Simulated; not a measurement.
# MnF$_{3}$, one cell by several methods

```
Mn F
1.0
     4.45200   -2.51850    0.00000
     4.45200    2.51850    0.00000
    -3.18229    0.00000    4.47754
Mn F
2 6
Direct
  0.00000 0.50000 0.50000
  0.50000 0.00000 0.00000
  0.84000 0.76800 0.23200
  0.23200 0.16000 0.26800
  0.16000 0.23200 0.76800
  0.76800 0.84000 0.73200
  0.63300 0.36700 0.25000
  0.36700 0.63300 0.75000
```

Atoms are numbered in the order listed.

The geometry is COD entry 2310706, unchecked; take it as a test cell.

Semilocal functionals without U often leave such compounds metallic or with too small a gap, and the real magnetic order may differ.

The magnetic state is the one reached from the start moments; no search over orders was made, so it needn't be the ground state.

All numbers are computed: DFT, PBEsol, PAW with the program's default frozen-core files, scalar-relativistic; DFT, PBEsol, all-electron PAW with datasets made for the crystal, scalar-relativistic; DFT, PBEsol, all-electron LAPW, scalar-relativistic.

For PAW: a Γ-centred 8×8×7 k mesh, Fermi–Dirac smearing of 0.05 eV, cutoff 420 eV, spin-polarised from start moments Mn1 4, Mn2 4 μB; the PAW files were made with PBE, and the program remakes their frozen cores for this functional. The crystal-made all-electron datasets (AE datasets) take a cutoff of 560 eV at this cell. LAPW targets a basis error of 1 meV/atom. The runs share mesh, smearing and spin set-up. Plane-wave (PAW) pressures include the program's estimate of the Pulay term.

Stress and pressure are positive in compression.

Levels count from the Fermi level.

```csv
quantity,PAW,AE datasets,LAPW
pressure (GPa),1.61,1.60,1.60
stress xx (GPa),-0.63,-0.62,-0.62
stress yy (GPa),3.69,3.66,3.65
stress zz (GPa),1.78,1.76,1.76
stress xz (GPa),0.09,0.05,0.05
"force on F3, y (eV/Å)",-0.474,-0.465,-0.464
"force on F7, y (eV/Å)",-0.089,-0.088,-0.088
moment of the cell (μB),8.000,8.000,8.000
highest filled spin-up level at Γ (eV),-0.785,-0.790,-0.790
lowest empty spin-up level at Γ (eV),1.438,1.445,1.445
highest filled spin-up level at D (eV),-0.708,-0.715,-0.715
lowest empty spin-up level at D (eV),1.029,1.038,1.038
highest filled spin-up level at C2 (eV),-0.021,-0.008,-0.008
```

PAW's pressure differs from the LAPW value by +0.02 GPa. Datasets made for the crystal and LAPW share parts of one code, so their agreement isn't an independent check.

Timing: 3 timed runs behind this (inputs of 8 atoms) took 29 s to 3.2 min of wall time each, on 4 threads of Intel Xeon 6975P-C (Granite Rapids). Launch command: `dft run input.yaml --threads 4 --pin off --max-ram 16384MiB --backend cpu --events-out ev --progress --plain --runs-dir out`. The hosts were shared, so the times are rough. The program was a development build.
